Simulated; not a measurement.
ZnNi: energy along a strain

ZnNi, P4/mmm, a = 2.754 Å, c = 3.214 Å (as given, not relaxed at this level: -7.9 GPa). The structure is a COD entry; whether it is the stable form wasn't checked. The program: r2SCAN, PAW, 500 eV, Γ-centred 18×18×14 mesh on 2 atoms, Gaussian smearing 0.15 eV; no spin polarisation. Cell vectors (Å): 2.754 0.000 0.000; 0.000 2.754 0.000; 0.000 0.000 3.214. The cell is strained by x per cent times the pattern (0 0 0 0 1 0) in the order xx yy zz yz xz xy (engineering shears), with fractional coordinates held. y is the free energy over the start, V0 = 12.190 Å³/atom. Symmetry makes y even in x. Points with a strain past 8.5 % were computed too (4) and aren't used here.

| x (%) | y (meV/atom) |
| --- | --- |
| -7.50 | 21.03 |
| 0.00 | 0.00 |
| 1.87 | 1.31 |
| 3.75 | 5.28 |
| 5.62 | ? |

Question: Fit y = c2 x² + c4 x⁴ to the other rows, get the stiffness along the pattern, and predict the missing energy.

Answer: Least squares on the rows shown. y = 0.37588 x² − 3.5811×10⁻⁵ x⁴. The clamped-ion stiffness p·C·p = 2 × 3.759 eV × 160.2 / 12.190 Å³ = 99 GPa, which is C55 in these axes (second derivative at the start, which stands under stress). At x = 5.62 the fit asked for gives 11.84 meV/atom. The run gave 11.83 meV/atom, so the fit is 0.01 meV/atom too high, a small miss on the scale of the series.

Timing: 9 of the runs behind this (r2SCAN single point; inputs of 2 atoms) needed 39 to 82 s of wall time each (median 81 s), on one thread of Arm Neoverse V1 or Arm Neoverse V2. Launch command: `dft run input.yaml --threads 1 --pin off --max-ram 2560MiB --backend cpu --events-out ev --progress --plain --runs-dir out`. The hosts were shared, and the program was a development build.
